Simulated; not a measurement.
**Gradients and hyperfine constants around a point defect in TiO2 with nitrogen replacing O**

Defect: nitrogen replacing O, neutral cell, 36 atoms; a supercell of TiO2 (rutile type, P4_2/mnm) built from an entry of the Crystallography Open Database (COD), with the ions relaxed around the defect (PBE).

```cif
data_Ti12NO23
_symmetry_space_group_name_H-M 'Pmm2'
_symmetry_Int_Tables_number 25
_cell_length_a 6.4944
_cell_length_b 8.8722
_cell_length_c 6.4944
_cell_angle_alpha 90.000
_cell_angle_beta 90.000
_cell_angle_gamma 90.000
loop_
_atom_site_label
_atom_site_type_symbol
_atom_site_symmetry_multiplicity
_atom_site_Wyckoff_symbol
_atom_site_fract_x
_atom_site_fract_y
_atom_site_fract_z
Ti1 Ti 1 a 0.0000 0.0000 0.9981
Ti2 Ti 2 g 0.0000 0.3339 0.0109
Ti4 Ti 1 c 0.5000 0.0000 0.4965
Ti5 Ti 2 h 0.5000 0.3342 0.4914
Ti7 Ti 2 g 0.0000 0.1674 0.5070
Ti8 Ti 1 b 0.0000 0.5000 0.5108
Ti10 Ti 2 h 0.5000 0.1664 0.9968
Ti11 Ti 1 d 0.5000 0.5000 0.9908
N N 1 a 0.0000 0.0000 0.3015
O14 O 2 g 0.0000 0.3348 0.3063
O16 O 1 c 0.5000 0.0000 0.8021
O17 O 2 h 0.5000 0.3329 0.8018
O19 O 4 i 0.3031 0.1657 0.4978
O20 O 2 f 0.3055 0.5000 0.4988
O22 O 4 i 0.8033 0.1670 0.9995
O23 O 2 f 0.8030 0.5000 0.0026
O25 O 1 a 0.0000 0.0000 0.6952
O26 O 2 g 0.0000 0.3368 0.7008
O28 O 1 c 0.5000 0.0000 0.1944
O29 O 2 h 0.5000 0.3331 0.1944
```

One atom of each set is listed; the run and its k-mesh use a cell of 36 atoms with edges of 6.49, 6.49, 8.87 Å.

Method: Kohn–Sham DFT, PBE, plane waves and PAW, scalar-relativistic, collinear spin, 420 eV cutoff, Γ-centred 3×3×2 k-points, Fermi–Dirac smearing 0.01 eV. Start moments as typed (μB): 1 on each N, none on the rest.

Conventions: |V_zz| ≥ |V_yy| ≥ |V_xx|, η = (V_xx − V_yy)/V_zz, C_Q = eQV_zz/h.

Moments used: Q(14N) = 20.44 mb; Q(47Ti) = 302.0 mb; Q(17O) = -25.58 mb.

A_iso = (2μ₀/3) g_e μB g_N μN ρ_s(0)/(2S h), the Fermi-contact part, from the all-electron spin density at the nucleus; none is given for heavy atoms that carry spin.

The last gradient column comes from a run on the pure host: its own cell of 6 atoms at the same lattice, PBE, 7×7×11 k-points, ions relaxed with PBE. Small differences can come from the two k-meshes. Its pressure is 5 GPa.

Task: What gradients do the nuclei at and around the defect feel?

Result: The cell carries 1 unpaired electron (S = 1/2).

```json
{"site": "N", "atoms alike": "1", "distance (Å)": "0.00", "V_zz (10²¹ V/m²)": "10.10", "η": "0.02", "C_Q (MHz)": "4.99", "V_zz (η) in the pure host": "O 2.39 (1.00)", "m (μB)": "0.52", "A_iso (MHz)": "12.3 (14N)"}
{"site": "Ti1", "atoms alike": "1", "distance (Å)": "1.97", "V_zz (10²¹ V/m²)": "2.60", "η": "0.63", "C_Q (MHz)": "19.0", "V_zz (η) in the pure host": "-1.99 (0.09)", "m (μB)": "-0.01", "A_iso (MHz)": "3.3 (47Ti)"}
{"site": "Ti7", "atoms alike": "2", "distance (Å)": "2.00", "V_zz (10²¹ V/m²)": "-2.44", "η": "0.51", "C_Q (MHz)": "-17.8", "V_zz (η) in the pure host": "-1.99 (0.09)", "m (μB)": "-0.01", "A_iso (MHz)": "2.7 (47Ti)"}
{"site": "O25", "atoms alike": "1", "distance (Å)": "2.56", "V_zz (10²¹ V/m²)": "-1.64", "η": "0.97", "C_Q (MHz)": "1.01", "V_zz (η) in the pure host": "2.39 (1.00)", "m (μB)": "0.01", "A_iso (MHz)": "1.0 (17O)"}
{"site": "O19", "atoms alike": "4", "distance (Å)": "2.77", "V_zz (10²¹ V/m²)": "-2.23", "η": "0.94", "C_Q (MHz)": "1.38", "V_zz (η) in the pure host": "2.39 (1.00)", "m (μB)": "0.03", "A_iso (MHz)": "-6.6 (17O)"}
{"site": "O22", "atoms alike": "4", "distance (Å)": "2.77", "V_zz (10²¹ V/m²)": "2.08", "η": "0.96", "C_Q (MHz)": "-1.28", "V_zz (η) in the pure host": "2.39 (1.00)", "m (μB)": "0.03", "A_iso (MHz)": "-3.5 (17O)"}
{"site": "Ti8", "atoms alike": "1", "distance (Å)": "4.64", "V_zz (10²¹ V/m²)": "2.59", "η": "0.94", "C_Q (MHz)": "18.9", "V_zz (η) in the pure host": "-1.99 (0.09)", "m (μB)": "0.00", "A_iso (MHz)": "0.2 (47Ti)"}
{"site": "O17", "atoms alike": "2", "distance (Å)": "5.46", "V_zz (10²¹ V/m²)": "2.51", "η": "0.81", "C_Q (MHz)": "-1.55", "V_zz (η) in the pure host": "2.39 (1.00)", "m (μB)": "0.01", "A_iso (MHz)": "-1.0 (17O)"}
{"site": "Ti11", "atoms alike": "1", "distance (Å)": "5.86", "V_zz (10²¹ V/m²)": "-1.70", "η": "0.53", "C_Q (MHz)": "-12.4", "V_zz (η) in the pure host": "-1.99 (0.09)", "m (μB)": "0.00", "A_iso (MHz)": "-0.3 (47Ti)"}
```

The nearest sites are listed, then the nearest (where missing) and the farthest of each element, and those where the tensor moves most or the moment is largest: 9 of 20 sites, with |V_zz| up to 2.70 on the others.

Against the pure host, among the host's own atoms, the gradient tensor moves most on Ti1 at 1.97 Å, by 3.20 along its most changed direction (V_zz from -1.99 to 2.60, now along another axis); on Ti11, the farthest listed (5.86 Å), it moves by 0.69. On Ti1, O25, O19 and Ti8 the largest value lies along another axis than in the host, so the two V_zz can't be compared directly.

The impurity has 3 Ti at 1.97–2.00 Å.

The defect repeats with the cell of 36 atoms, so it feels its images. Ti8, O17 and Ti11 lie about as near to a second image as to the first, so V_zz and η there (zeros too) aren't those beside a lone defect. The relaxation keeps the site symmetry mm2 of the start, so the impurity can move only along its axis; a start off the site could end lower. The cell keeps the host's lattice, and with the defect in it the PBE pressure is 6 GPa. Where η is near 1 the sign of V_zz means little. Semilocal functionals spread defect spins too far and underestimate core polarisation. On N A_iso is a small difference of large parts, and can be wrong severalfold and even in sign.

Timing: of two timed runs behind this (inputs of 6 to 36 atoms), the shorter needed 16 s of wall time and the longer 5.5 min, on 1 to 4 threads of Arm Neoverse V2. Launch command of the longer: `dft run input.yaml --threads 4 --pin off --max-ram 8192MiB --backend cpu --events-out ev --progress --plain --runs-dir out`. The machines were shared, and the program was a development build.
